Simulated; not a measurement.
# In2Pt: how the settings move a single-point run

Question: which choices in the input matter for In2Pt?

Method: reference: DFT, r2SCAN, PAW with the program's default frozen-core files, scalar-relativistic.

## (1) The starting structure

It takes space group Fm-3m (No. 225, cubic). Conventional cell: a = 6.411 Å, b = 6.411 Å, c = 6.411 Å, α = 90.00°, β = 90.00°, γ = 90.00°. In (site symmetry -43m) has 4 Pt at 2.78 Å as nearest neighbours. Pt (site symmetry m-3m) has 8 In at 2.78 Å as nearest neighbours.

Structure file:

```
CELL_PARAMETERS angstrom
0.00000 3.20565 3.20565
3.20565 0.00000 3.20565
3.20565 3.20565 0.00000
ATOMIC_POSITIONS crystal
In 0.25000 0.25000 0.25000
In 0.75000 0.75000 0.75000
Pt 0.00000 0.00000 0.00000
```

## (2) The reference run

File input.yaml:

```yaml
crystal:
  lattice:
    - [0.0, 3.2056489588, 3.2056489588]
    - [3.2056489588, 0.0, 3.2056489588]
    - [3.2056489588, 3.2056489588, 0.0]
  atoms:
    - { symbol: In, position: [0.25, 0.25, 0.25] }
    - { symbol: In, position: [0.75, 0.75, 0.75] }
    - { symbol: Pt, position: [0.0, 0.0, 0.0] }
kpoints:
  mp_grid: { grid: [11, 11, 11] }
  band_path:
    path:
      - [0.0, 0.0, 0.0]
      - [0.5, 0.0, 0.5]
      - [0.625, 0.25, 0.625]
      - [0.375, 0.375, 0.75]
      - [0.0, 0.0, 0.0]
      - [0.5, 0.5, 0.5]
      - [0.5, 0.25, 0.75]
      - [0.5, 0.0, 0.5]
    npoints: 14
scf:
  occupations: { method: fermi_dirac, width: 0.03 }
hamiltonian:
  xc: r2scan
  pseudopotentials: { kind: paw }
output:
  forces: true
  stress: true
  eigenvalues: true
  efg: { contact_densities: true }
  populations: true
  bader: true
  dos: { projected: true, de: 0.2, e_range: [-14, 8] }
  write_density: true
  write_potential: true
  elf: true
  volumetric_format: npy
```

Command:

```sh
$ dft run input.yaml --threads 1 --pin off --max-ram 4096MiB --backend cpu --events-out ev --progress --plain --runs-dir out
```

## (3) Variant: mixing.algorithm anderson, mixing.beta 0.1, mixing.ndim 2

Changes to input.yaml since step 2:

```diff
@@ -24,2 +24,3 @@
   occupations: { method: fermi_dirac, width: 0.03 }
+  mixing: { algorithm: anderson, beta: 0.1, ndim: 2 }
 hamiltonian:
@@ -33,7 +34 @@
   populations: true
-  bader: true
-  dos: { projected: true, de: 0.2, e_range: [-14, 8] }
-  write_density: true
-  write_potential: true
-  elf: true
-  volumetric_format: npy
```

## (4) Variant: chi_scale 0.1, xc rpbe

Changes to input.yaml since step 2:

```diff
@@ -24,4 +24,5 @@
   occupations: { method: fermi_dirac, width: 0.03 }
+  initial_density: { chi_scale: 0.1 }
 hamiltonian:
-  xc: r2scan
+  xc: rpbe
   pseudopotentials: { kind: paw }
@@ -33,7 +34 @@
   populations: true
-  bader: true
-  dos: { projected: true, de: 0.2, e_range: [-14, 8] }
-  write_density: true
-  write_potential: true
-  elf: true
-  volumetric_format: npy
```

**Question.** What will these runs give? Wanted: for each run, ending; energy change; pressure; gap; force.

**Answer**, as computed:

```
                                                         run     ending   energy change  pressure (GPa)  gap (eV)  force (eV/Å)  cycles   time
                                                   reference  converged               0            -0.2      0.00          0.00       7   33 s
1: mixing.algorithm anderson, mixing.beta 0.1, mixing.ndim 2  converged    0.0 meV/atom            -0.2      0.00          0.00      31   21 s
                                   2: chi_scale 0.1, xc rpbe  converged  not comparable             5.7      0.00          0.00       9  6.7 s
```

Times don't compare one to one where runs were asked for different outputs or read a saved state (see the inputs); cycles may leave out searches for a lower state.

Residual by cycle in the longest SCF loop of each run; runs are numbered as in the table. The quantity is the density residual dr2, in eV.

```
cycle  reference   run 1    run 2
    1     0.0935  0.0935     7.62
    4     6.6e-5  0.0031  0.00663
    6     1.1e-7  9.8e-4   1.9e-4
    9          -  2.7e-4   5.6e-9
   12          -  5.8e-5        -
   15          -  1.7e-5        -
   17          -  7.9e-6        -
   20          -  1.7e-6        -
   23          -  7.6e-7        -
   26          -  2.6e-7        -
   28          -  1.3e-7        -
   31          -  6.5e-8        -
```

«mixing.algorithm anderson, mixing.beta 0.1, mixing.ndim 2» leaves the energy as it was. The pressure spans -0.2 to 5.7 GPa over the reference and the converged variants. Of the variants the dearest is «mixing.algorithm anderson, mixing.beta 0.1, mixing.ndim 2» (21 s), the cheapest «chi_scale 0.1, xc rpbe» (6.7 s), on a shared host.

Cost: 3 timed runs behind this (inputs of 3 atoms) took 6.7 to 33 s of wall time each, on one thread of Intel Xeon 6975P-C (Granite Rapids). The machines were shared with other jobs. The program was a development build.
